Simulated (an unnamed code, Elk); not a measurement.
**InP: computed DOS**

```xyz
2
Lattice="0.0000 2.9305 2.9305 2.9305 0.0000 2.9305 2.9305 2.9305 0.0000" Properties=species:S:1:pos:R:3 pbc="T T T"
In    0.0000    0.0000    0.0000
P     4.3957    4.3957    4.3957
```

The conventional cell has a = 5.861 Å, b = 5.861 Å, c = 5.861 Å, α = 90.00°, β = 90.00°, γ = 90.00°. In (atom 1) has 4 P at 2.54 Å as nearest neighbours. Around P (atom 2) lie 4 In at 2.54 Å.

The cell is COD entry 1010146, as deposited and not checked against the literature; nothing was relaxed. It is an old determination, and later ones may differ.

No spin–orbit coupling, which matters for the heavy atoms here.

These are results of DFT, PBE, all-electron APW+lo, Dirac cores, scalar-relativistic bands (Elk 11.2.3 with local patches), not measurements.

The runs use a Γ-centred 10×10×10 k mesh, Fermi–Dirac smearing of 0.0816 eV, R·Kmax = 8 on the mean sphere radius, lmax = 10, no spin polarisation; Elk's stock basis has no local orbital for empty d or f shells, so empty levels can lie too high; the unnamed code's LAPW agrees with Elk's plain run of this crystal within 0.15 eV in the gap (where the two part, Elk's levels and gaps are left out).

States per eV and cell, averaged over 0.4 eV, from -11.8 to 6.9 eV, with energies (bin centres) from the valence-band top; empty bins are left out. The partial columns, the largest 4 alone, are parts inside the muffin-tin spheres by angular momentum, or the part between the spheres (interstitial), summed over atoms of an element.

```json
{"E (eV)": "-11.7", "total": "0.01", "interstitial": "0.00", "P p": "0.00", "P s": "0.00", "In p": "0.00"}
{"E (eV)": "-11.3", "total": "0.14", "interstitial": "0.06", "P p": "0.00", "P s": "0.05", "In p": "0.00"}
{"E (eV)": "-11.0", "total": "0.34", "interstitial": "0.15", "P p": "0.00", "P s": "0.13", "In p": "0.00"}
{"E (eV)": "-10.6", "total": "0.52", "interstitial": "0.22", "P p": "0.00", "P s": "0.21", "In p": "0.01"}
{"E (eV)": "-10.2", "total": "0.79", "interstitial": "0.32", "P p": "0.01", "P s": "0.34", "In p": "0.02"}
{"E (eV)": "-9.8", "total": "1.29", "interstitial": "0.50", "P p": "0.01", "P s": "0.59", "In p": "0.03"}
{"E (eV)": "-9.4", "total": "1.50", "interstitial": "0.55", "P p": "0.01", "P s": "0.73", "In p": "0.05"}
{"E (eV)": "-9.0", "total": "0.61", "interstitial": "0.22", "P p": "0.00", "P s": "0.31", "In p": "0.02"}
{"E (eV)": "-5.9", "total": "0.14", "interstitial": "0.07", "P p": "0.02", "P s": "0.00", "In p": "0.00"}
{"E (eV)": "-5.6", "total": "1.54", "interstitial": "0.75", "P p": "0.25", "P s": "0.04", "In p": "0.03"}
{"E (eV)": "-5.2", "total": "1.39", "interstitial": "0.67", "P p": "0.23", "P s": "0.06", "In p": "0.04"}
{"E (eV)": "-4.8", "total": "0.63", "interstitial": "0.30", "P p": "0.11", "P s": "0.05", "In p": "0.02"}
{"E (eV)": "-4.4", "total": "0.42", "interstitial": "0.20", "P p": "0.07", "P s": "0.04", "In p": "0.02"}
{"E (eV)": "-4.0", "total": "0.30", "interstitial": "0.14", "P p": "0.05", "P s": "0.03", "In p": "0.01"}
{"E (eV)": "-3.6", "total": "0.24", "interstitial": "0.11", "P p": "0.04", "P s": "0.03", "In p": "0.01"}
{"E (eV)": "-3.2", "total": "0.78", "interstitial": "0.44", "P p": "0.19", "P s": "0.02", "In p": "0.08"}
{"E (eV)": "-2.9", "total": "1.37", "interstitial": "0.78", "P p": "0.36", "P s": "0.02", "In p": "0.15"}
{"E (eV)": "-2.5", "total": "1.52", "interstitial": "0.84", "P p": "0.43", "P s": "0.02", "In p": "0.17"}
{"E (eV)": "-2.1", "total": "1.82", "interstitial": "0.97", "P p": "0.56", "P s": "0.02", "In p": "0.20"}
{"E (eV)": "-1.7", "total": "1.77", "interstitial": "0.91", "P p": "0.58", "P s": "0.01", "In p": "0.19"}
{"E (eV)": "-1.3", "total": "1.67", "interstitial": "0.83", "P p": "0.59", "P s": "0.01", "In p": "0.17"}
{"E (eV)": "-0.9", "total": "1.22", "interstitial": "0.58", "P p": "0.46", "P s": "0.00", "In p": "0.12"}
{"E (eV)": "-0.5", "total": "0.58", "interstitial": "0.27", "P p": "0.23", "P s": "0.00", "In p": "0.05"}
{"E (eV)": "-0.2", "total": "0.18", "interstitial": "0.08", "P p": "0.08", "P s": "0.00", "In p": "0.01"}
{"E (eV)": "0.2", "total": "0.01", "interstitial": "0.00", "P p": "0.00", "P s": "0.00", "In p": "0.00"}
{"E (eV)": "1.4", "total": "0.02", "interstitial": "0.01", "P p": "0.00", "P s": "0.00", "In p": "0.00"}
{"E (eV)": "1.8", "total": "0.21", "interstitial": "0.11", "P p": "0.02", "P s": "0.03", "In p": "0.01"}
{"E (eV)": "2.1", "total": "0.82", "interstitial": "0.44", "P p": "0.08", "P s": "0.08", "In p": "0.05"}
{"E (eV)": "2.5", "total": "1.67", "interstitial": "0.93", "P p": "0.19", "P s": "0.12", "In p": "0.11"}
{"E (eV)": "2.9", "total": "1.87", "interstitial": "1.04", "P p": "0.24", "P s": "0.11", "In p": "0.11"}
{"E (eV)": "3.3", "total": "1.12", "interstitial": "0.64", "P p": "0.16", "P s": "0.05", "In p": "0.07"}
{"E (eV)": "3.7", "total": "0.89", "interstitial": "0.52", "P p": "0.13", "P s": "0.03", "In p": "0.07"}
{"E (eV)": "4.1", "total": "1.28", "interstitial": "0.76", "P p": "0.18", "P s": "0.03", "In p": "0.13"}
{"E (eV)": "4.5", "total": "1.94", "interstitial": "1.20", "P p": "0.25", "P s": "0.03", "In p": "0.22"}
{"E (eV)": "4.8", "total": "1.29", "interstitial": "0.80", "P p": "0.15", "P s": "0.01", "In p": "0.19"}
{"E (eV)": "5.2", "total": "1.43", "interstitial": "0.89", "P p": "0.14", "P s": "0.01", "In p": "0.24"}
{"E (eV)": "5.6", "total": "1.74", "interstitial": "1.08", "P p": "0.20", "P s": "0.02", "In p": "0.25"}
{"E (eV)": "6.0", "total": "1.30", "interstitial": "0.79", "P p": "0.17", "P s": "0.02", "In p": "0.18"}
{"E (eV)": "6.4", "total": "1.03", "interstitial": "0.62", "P p": "0.15", "P s": "0.02", "In p": "0.13"}
{"E (eV)": "6.8", "total": "1.18", "interstitial": "0.71", "P p": "0.19", "P s": "0.02", "In p": "0.14"}
```

**Question.** Which of the resolved shells contributes most in the top eV of the valence band?

**Answer.** P p, with 40 % of all states there; In p follows with 9 %.

Wall-clock with 2 atoms in the input: unnamed code, 30 s, on one thread (processor not recorded). The unnamed code was a development build.
